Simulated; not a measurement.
Crystal: TaSb2.

```
Ta Sb
1.0
     5.13767   -1.84888    0.00000
     5.13767    1.84888    0.00000
    -4.24569    0.00000    7.19933
Ta Sb
2 4
Direct
  0.15114 0.15114 0.18899
  0.84886 0.84886 0.81101
  0.59538 0.59538 0.88969
  0.40462 0.40462 0.11031
  0.85172 0.85172 0.46470
  0.14828 0.14828 0.53530
```

The cell is a database's computed one.

```yaml
Program: an electronic-structure code
Task: relaxation of cell and atoms
Functional: PBEsol
Potentials_or_basis: built-in PAW
Cutoff: "420 eV (not typed: the program's choice for these potentials)"
k_mesh: 8 × 8 × 4
Occupations: fermi-dirac, width 0.05 eV
Spin: no spin polarisation
Hubbard_terms: Ta d U = 4 eV
```

At the start: volume 22.80 Å³/atom.

Problem. How do energy, volume and symmetry change on relaxing?

Solution. It ends after 4 steps and the volume is 22.39 Å³/atom (-1.8 %); space group C2/m (No. 12, to 0.05 Å).

Step by step:
```tsv
step	energy change (eV)	largest force (eV/Å)	volume (Å³)
1	0.0000	0.1416	136.77
2	-0.0207	0.0118	134.52
3	-0.0209	0.0021	134.33
4	-0.0202	0.0023	134.33
```

Final structure:
```cif
data_structure
_symmetry_space_group_name_H-M 'P 1'
_symmetry_Int_Tables_number 1
_cell_length_a 5.4471
_cell_length_b 5.4471
_cell_length_c 8.2984
_cell_angle_alpha 118.782
_cell_angle_beta 118.782
_cell_angle_gamma 39.412
_cell_volume 134.33
loop_
_atom_site_label
_atom_site_type_symbol
_atom_site_fract_x
_atom_site_fract_y
_atom_site_fract_z
_atom_site_occupancy
Ta1 Ta 0.14981 0.14981 0.18704 1
Ta2 Ta 0.85019 0.85019 0.81296 1
Sb1 Sb 0.59479 0.59479 0.88597 1
Sb2 Sb 0.40521 0.40521 0.11403 1
Sb3 Sb 0.85144 0.85144 0.46466 1
Sb4 Sb 0.14856 0.14856 0.53534 1
```

Caveat: the plane-wave basis is chosen anew once the cell has moved, so the energies of steps on either side of that aren't comparable; U without spin polarisation on a metal has little footing; the PAW data sets come from PBE, with cores solved anew for the run's functional, which leaves a small shift of forces and pressure; the U is typed as a test and isn't derived for this compound.

Timing: a run of the PBEsol+U cell relaxation behind this (6 atoms in its input) took 2.4 min of wall time on one thread of Intel Xeon at 2.3 GHz, with a peak memory of 1.1 GiB. The command was `dft run input.yaml --threads 1 --pin off --max-ram 3584MiB --backend cpu --events-out ev --progress --plain --runs-dir out`. The host was shared, so the time is rough. The program was a development build.
